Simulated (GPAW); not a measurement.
# NbB2 (P6/mmm) in GPAW: further runs

Aim: see how the results for NbB2 move with the level of theory and the settings. Levels: PBEh(alpha), PBE0. Tasks: single point.

Program: GPAW 26.7.0. These are calculated values, not measurements. Logs are shortened: lines on timing, memory, paths and dates and some standing lists are left out, and cuts for length are marked. The log counts tension as positive stress, the text compression.

**1. The crystal as given**

Symmetry: P6/mmm, No. 191, hexagonal system. Conventional cell: a = 3.086 Å, b = 3.086 Å, c = 3.306 Å, α = 90.00°, β = 90.00°, γ = 120.00°. Nb (site symmetry 6/mmm) has 12 B at 2.43 Å as nearest neighbours. B (site symmetry -6m2) has 3 B at 1.78 Å as nearest neighbours.

**2. Single point, PBEh(alpha)**

run.py

```python
from ase import Atoms
from ase.dft.bandgap import bandgap
from ase.io import write
from ase.parallel import parprint
from gpaw import GPAW, PW

atoms = Atoms(['Nb', 'B', 'B'],
              cell=[[3.086, 0.0, 0.0],
                    [-1.543, 2.6725543961, 0.0],
                    [0.0, 0.0, 3.306]],
              scaled_positions=[[0.0, 0.0, 0.0],
                                [0.6666666667, 0.3333333333, 0.5],
                                [0.3333333333, 0.6666666667, 0.5]],
              pbc=True)

calc = GPAW(mode=PW(600),
            xc={'name': '0.800_GGA_X_PBE+1.0_GGA_C_PBE', 'fraction': 0.2, 'omega': 0.0, 'backend': 'pw'},
            kpts={'size': (3, 3, 3), 'gamma': True},
            occupations={'name': 'fermi-dirac', 'width': 0.05},
            nbands=17,
            convergence={'density': 1e-05, 'energy': 1e-05},
            maxiter=60,
            txt='gpaw.txt')
atoms.calc = calc
energy = atoms.get_potential_energy()
calc.write('gs.gpw')
write('result.traj', atoms)
parprint(f'Energy: {energy:.6f} eV')
parprint('Fermi level:', round(calc.get_fermi_level(), 4), 'eV')
parprint(f'Gap: {bandgap(calc)[0]:.4f} eV, direct: {bandgap(calc, direct=True)[0]:.4f} eV')
```

Potentials or basis: GPAW PAW data sets (gpaw-data 1.2.1), pw.

Started as:

```
> OMP_NUM_THREADS=1 mpirun -n 4 gpaw python run.py
```

gpaw.txt:

```text
__  _  _
 | _ |_)|_||  |
 |__||  | ||/\| - 26.7.0

Input parameters:
  mode=PW(ecut=600.0),
  convergence={'density': 1e-05, 'energy': 1e-05},
  kpts=MonkhorstPack(size=(3, 3, 3), gamma=True),
  maxiter=60,
  nbands=17,
  occupations=Occupations(name='fermi-dirac', width=0.05),
  xc=XC(name='0.800_GGA_X_PBE+1.0_GGA_C_PBE', fraction=0.2, omega=0.0, backend='pw')

Diagonalizing LCAO Hamiltonian
Converting LCAO to pw mode

         B  B

       Nb

Atoms  # Å, Bohr magnetons
|   | symbol |         x |        y |        z |    initial magnetic moments |
|---|--------|-----------|----------|----------|-----------------------------|
| 0 |     Nb |  0.000000 | 0.000000 | 0.000000 | ( 0.0000,  0.0000,  0.0000) |
| 1 |      B |  1.543000 | 0.890851 | 1.653000 | ( 0.0000,  0.0000,  0.0000) |
| 2 |      B | -0.000000 | 1.781703 | 1.653000 | ( 0.0000,  0.0000,  0.0000) |

Unit cell  # Å
| periodic |         x |        y |        z |  lengths |     angles |
|----------|-----------|----------|----------|----------|------------|
|      yes |  3.086000 | 0.000000 | 0.000000 | 3.086000 |  90.000000 |
|      yes | -1.543000 | 2.672554 | 0.000000 | 3.086000 |  90.000000 |
|      yes |  0.000000 | 0.000000 | 3.306000 | 3.306000 | 120.000000 |

Number of symmetries: 24
Symmetry operations  # r_c * U_cc + t_c -> r_c
|    | kind |            matrix            |
|----|------|------------------------------|
|  0 |  σ   |  1, 1, 0,  0,-1, 0,  0, 0, 1 |
|  1 |  C2  |  1, 1, 0,  0,-1, 0,  0, 0,-1 |
|  2 |  C6  |  1, 1, 0, -1, 0, 0,  0, 0, 1 |
|  3 |  S6  |  1, 1, 0, -1, 0, 0,  0, 0,-1 |
|  4 |  E   |  1, 0, 0,  0, 1, 0,  0, 0, 1 |
|  5 |  σ   |  1, 0, 0,  0, 1, 0,  0, 0,-1 |
|  6 |  σ   |  1, 0, 0, -1,-1, 0,  0, 0, 1 |
|  7 |  C2  |  1, 0, 0, -1,-1, 0,  0, 0,-1 |
|  8 |  σ   |  0, 1, 0,  1, 0, 0,  0, 0, 1 |
|  9 |  C2  |  0, 1, 0,  1, 0, 0,  0, 0,-1 |
| 10 |  C3  |  0, 1, 0, -1,-1, 0,  0, 0, 1 |
| 11 |  S3  |  0, 1, 0, -1,-1, 0,  0, 0,-1 |
| 12 |  C6  |  0,-1, 0,  1, 1, 0,  0, 0, 1 |
| 13 |  S6  |  0,-1, 0,  1, 1, 0,  0, 0,-1 |
| 14 |  σ   |  0,-1, 0, -1, 0, 0,  0, 0, 1 |
| 15 |  C2  |  0,-1, 0, -1, 0, 0,  0, 0,-1 |
| 16 |  σ   | -1, 0, 0,  1, 1, 0,  0, 0, 1 |
| 17 |  C2  | -1, 0, 0,  1, 1, 0,  0, 0,-1 |
| 18 |  C2  | -1, 0, 0,  0,-1, 0,  0, 0, 1 |
| 19 |  i   | -1, 0, 0,  0,-1, 0,  0, 0,-1 |
| 20 |  C3  | -1,-1, 0,  1, 0, 0,  0, 0, 1 |
| 21 |  S3  | -1,-1, 0,  1, 0, 0,  0, 0,-1 |
| 22 |  σ   | -1,-1, 0,  0, 1, 0,  0, 0, 1 |
| 23 |  C2  | -1,-1, 0,  0, 1, 0,  0, 0,-1 |

BZ-sampling:
  Number of BZ points: 27
  Number of IBZ points: 6

  Monkhorst-Pack size: [3, 3, 3]
  Monkhorst-Pack shift: [0, 0, 0]

K-points  # in reciprocal-cell coordinates
|   |                                coordinates |     weight |
|---|--------------------------------------------|------------|
| 0 | (  0.00000000,   0.00000000,   0.00000000) | 0.03703704 |
| 1 | (  0.00000000,   0.00000000,   0.33333333) | 0.07407407 |
| 2 | (  0.33333333,   0.00000000,   0.00000000) | 0.22222222 |
| 3 | (  0.33333333,   0.00000000,   0.33333333) | 0.44444444 |
| 4 | (  0.33333333,   0.33333333,   0.00000000) | 0.07407407 |
| 5 | (  0.33333333,   0.33333333,   0.33333333) | 0.14814815 |

Plane wave coefficients: 925
Cutoff: 600.0 eV

Spin-components: 1 (collinear spins)
Bands:           17
Projectors:      16
Spin-degeneracy: 2
Datatype:        complex128

Parallelization:
  kpt:    2
  domain: 2
  band:   1

Density:
  Valence electrons: 19.0
  Components: 1
  Grid points: [18 18 20]
  Charge: 0.0  # |e|

Potential:
  Grid points: [18 18 20]

species:
  Nb:
    name:    Niobium
    Z:       41.0
    valence: 13
    core:    28
    charge:  0.0  # [|e|]
    compensation charges:
      type: gauss
      rc: 0.40  # [Å]
      lmax: 2
    cutoffs:
      filter: 2.35  # [Å]
      core: 1.51  # [Å]
    projectors
    | kind |    occ | energy [eV] | rcut [Å] |
    |------|--------|-------------|----------|
    |   4s |  2.000 |     -58.361 |    1.323 |
    |   5s |  1.000 |      -3.980 |    1.323 |
    |   4p |  6.000 |     -34.526 |    1.323 |
    |   5p |  0.000 |      -1.111 |    1.323 |
    |   4d |  4.000 |      -3.041 |    1.244 |
    |    d |        |      24.171 |    1.244 |

    Using partial waves for Nb as LCAO basis

  B:
    name:    Boron
    Z:       5.0
    valence: 3
    core:    2
    charge:  0.0  # [|e|]
    compensation charges:
      type: gauss
      rc: 0.20  # [Å]
      lmax: 2
    cutoffs:
      filter: 1.14  # [Å]
      core: 1.38  # [Å]
    projectors
    | kind |    occ | energy [eV] | rcut [Å] |
    |------|--------|-------------|----------|
    |   2s |  2.000 |      -9.443 |    0.635 |
    |   2p |  1.000 |      -3.606 |    0.635 |
    |    s |        |      17.768 |    0.635 |
    |    p |        |      23.605 |    0.635 |
    |    d |        |       0.000 |    0.635 |

    Using partial waves for B as LCAO basis

Reference energy: -105245.126924  # eV

eigensolver:
  PPCG
  Converge bands: occupied
  niter=2

density mixing:
  MSR1-Mixer
  Pratt-step length: 0.05
  Maximum mixing coefficient: 0.75
  Old densities: 10
  SVD Regularization: 0.005
  Good broyden scale: 1.0
  Trust region scale: 1.0
  Backstep threshold: 4.0
  History deletion threshold: 6.0
  Fourier metric: weight=20.0, sigma=0.015

occupation numbers:
  Fermi-Dirac:
    width: 0.0500  # eV

poisson solver:
  ecut: 4800.0  # eV

xc functional:
  name: 0.800_GGA_X_PBE+1.0_GGA_C_PBE with 2 nearest neighbor stencil

convergence criteria:
- Maximum integral of absolute [dens]ity change: 1e-05 electrons / valence electron
- Maximum [total energy] change in last 3 cyles: 1e-05 eV / valence electron
- Maximum integral of absolute [eigenst]ate change: 4e-08 eV^2 / valence electron
maximum number of iterations: 60

IBZ(<points: 6, symmetries: 24>)
Occupied bands: 13
SCF iterations
|iter     | |      energy | eigst |  dens |
|---------|-|-------------|-------|-------|
|iter:   1| | -708.240859 | +0.29 |       |
|iter:   2| |  -30.266355 | -0.85 | -0.82 |
|iter:   3| |-4302324.183784 | +6.85 | -0.81 |
|iter:   4| |  -62.444173 | +1.55 | +1.93 |
|iter:   5| |  -10.058724 | +0.65 | -0.09 |
|iter:   6| |  -26.641301 | +0.02 | -0.99 |
|iter:   7| |  -27.164106 | -1.71 | -1.35 |
|iter:   8| |  -27.208025 | -3.49 | -1.59 |
|iter:   9| |  -27.148573 | -2.39 | -1.64 |
|iter:  10| |  -27.159987 | -3.56 | -2.15 |
|iter:  11| |  -27.161754 | -4.27 | -2.05 |
|iter:  12| |  -27.153137 | -2.97 | -2.10 |
|iter:  13| |  -27.153947 | -4.22 | -2.91 |
|iter:  14| |  -27.153985 | -5.48 | -3.05 |
|iter:  15| |  -27.153915c| -5.14 | -3.06 |
|iter:  16| |  -27.153932c| -6.70 | -3.89 |
|iter:  17| |  -27.153933c| -7.65c| -4.17 |
|iter:  18| |  -27.153933c| -8.25c| -4.64 |
|iter:  19| |  -27.153933c| -9.90c| -5.28c|

Converged in 19 steps
Energy contributions relative to reference atoms: (reference = -105245.126924)

Energy contributions:
  Kinetic:          11.201117
  Coulomb:         -12.831359
  Zero:             -0.127139
  External:          0.000000
  Xc:              654.465027
  Entropy:          -0.017312
  Spinorbit:         0.000000
  Hybrid_Xc_Cc:      -622.366724
  Hybrid_Xc_Vc:       -13.324441
  Hybrid_Xc_Vv:       -44.161756
  ----------------------------
  Free energy:     -27.162590
  Extrapolated:    -27.153933

dipole moment: (-5.649149, -9.784613, -12.103750)  # |e|*Ang

Fermi level: 14.965
Eigenvalues  # (at kpt = [0.000, 0.000, 0.000])
| band index |      eig [eV] | occ [0-2] |
|------------|---------------|-----------|
|          0 |       -45.269 |     2.000 |
|          1 |       -20.402 |     2.000 |
|          2 |       -19.841 |     2.000 |
|          3 |       -19.841 |     2.000 |
|          4 |        -2.041 |     2.000 |
|          5 |         8.985 |     2.000 |
[... 9 lines left out ...]
|         15 |        19.357 |     0.000 |
|         16 |        24.274 |     0.000 |

No gap
No difference between direct/indirect transitions
# Writing to gs.gpw (mode='')
```

It took 3.4 min on 4 MPI ranks of Arm Neoverse V2, shared host; peak memory 0.18 GiB.

Results:

```
Free energy            : -27.1626 eV
Band gap on the k mesh : none (metal or under the smearing width)
```

Levels at points of the mesh, in eV from the Fermi level:
```tsv
k point	band 6	band 7	band 8	band 9	band 10	band 11	band 12	band 13
(0.00, 0.00, 0.00)	-5.98	-5.98	-5.96	-4.76	1.03	1.03	3.04	3.04
```

Caveat: the k mesh is coarse (spacing up to 0.78 Å⁻¹), so the values aren't converged; exact exchange converges slowly with the k mesh, and this mesh is small; the PAW data sets were made with another functional, which shifts forces and pressure a little.

**3. Single point, PBE0**

run.py, as its differences from that of step 2:

```diff
@@ -16,3 +16,3 @@
 calc = GPAW(mode=PW(600),
-            xc={'name': '0.800_GGA_X_PBE+1.0_GGA_C_PBE', 'fraction': 0.2, 'omega': 0.0, 'backend': 'pw'},
+            xc={'name': '0.750_GGA_X_PBE+1.0_GGA_C_PBE', 'fraction': 0.25, 'omega': 0.0, 'backend': 'pw'},
             kpts={'size': (3, 3, 3), 'gamma': True},
@@ -25,2 +25,3 @@
 energy = atoms.get_potential_energy()
+forces = atoms.get_forces()
 calc.write('gs.gpw')
@@ -28,2 +29,4 @@
 parprint(f'Energy: {energy:.6f} eV')
+parprint('Forces (eV/A):')
+parprint(forces.round(4))
 parprint('Fermi level:', round(calc.get_fermi_level(), 4), 'eV')
```

Potentials or basis: GPAW PAW data sets (gpaw-data 1.2.1), pw.

Started as:

```
> OMP_NUM_THREADS=1 mpirun -n 4 gpaw python run.py
```

Wall time 3.1 min (4 MPI ranks of Arm Neoverse V2, shared host); peak memory 0.18 GiB.

Results (log left out):

```yaml
Free_energy: -27.5529 eV
Band_gap_on_the_k_mesh: none (metal or under the smearing width)
```

Levels at points of the mesh, in eV from the Fermi level:
| k point | band 6 | band 7 | band 8 | band 9 | band 10 | band 11 | band 12 | band 13 |
| --- | --- | --- | --- | --- | --- | --- | --- | --- |
| (0.00, 0.00, 0.00) | -5.90 | -5.90 | -5.64 | -4.72 | 1.41 | 1.41 | 3.77 | 3.77 |

Caveat: the k mesh is coarse (spacing up to 0.78 Å⁻¹), so the values aren't converged, least of all with exact exchange; exact exchange converges slowly with the k mesh, and this mesh is small; the PAW data sets were made with another functional, which shifts forces and pressure a little.
